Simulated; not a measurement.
**K2OsCl6: reading a single point**

```
K Os Cl
1.0
     0.00000    4.83924    4.83924
     4.83924    0.00000    4.83924
     4.83924    4.83924    0.00000
K Os Cl
2 1 6
Direct
  0.25000 0.25000 0.25000
  0.75000 0.75000 0.75000
  0.00000 0.00000 0.00000
  0.75700 0.24300 0.24300
  0.24300 0.75700 0.24300
  0.24300 0.75700 0.75700
  0.75700 0.24300 0.75700
  0.24300 0.24300 0.75700
  0.75700 0.75700 0.24300
```

Level: PBE, no spin polarisation; 420 eV; 6×6×6 Γ-centred mesh; fermi-dirac occupations (width 0.1 eV); the program, fixed geometry.

Problem. What happens at the Fermi level?

Solution. It is a metal, with about 10 states/eV a cell as the mean within 0.25 eV of the Fermi level, mostly Os d (64 %) and Cl p (34 %).

Problem. Describe some of the short contacts.

Solution. Os–Cl at 2.35 Å: least valence density 0.64 e/Å³ and ELF 0.27 there. K–Cl at 3.42 Å: least valence density 0.04 e/Å³ and ELF 0.02 there. Both are smooth PAW fields, read partly inside the augmentation spheres.

Problem. Which atom feels the largest force, and which way?

Solution. The largest is on Cl9 (and as large on other atoms): 0.24 eV/Å, components (0.00, 0.00, 0.24). It makes 0° with the line to a nearest neighbour, Os3 at 2.35 Å, pointing towards it.

Problem. Give the Bader charges.

Solution. Bader charges in e: K +0.87, Os +1.33, Cl -0.51. In the mean Os gives up most and Cl takes most.

Origin: a database entry at a rescaled volume. Caveats: many states at the Fermi level without spin polarisation, so a magnetic state may lie lower; the Fermi level lies in a narrow band between gaps, which spin or distortion may split; correlation that this level lacks may open a gap in such a compound.

Run time: the run behind this (9 atoms in its input) took 85 s on one thread (processor not recorded). Launch command: `dft run input.yaml --threads 1 --pin off --max-ram 2560MiB --backend cpu --events-out ev --progress --plain --runs-dir out`. The program was a development build.
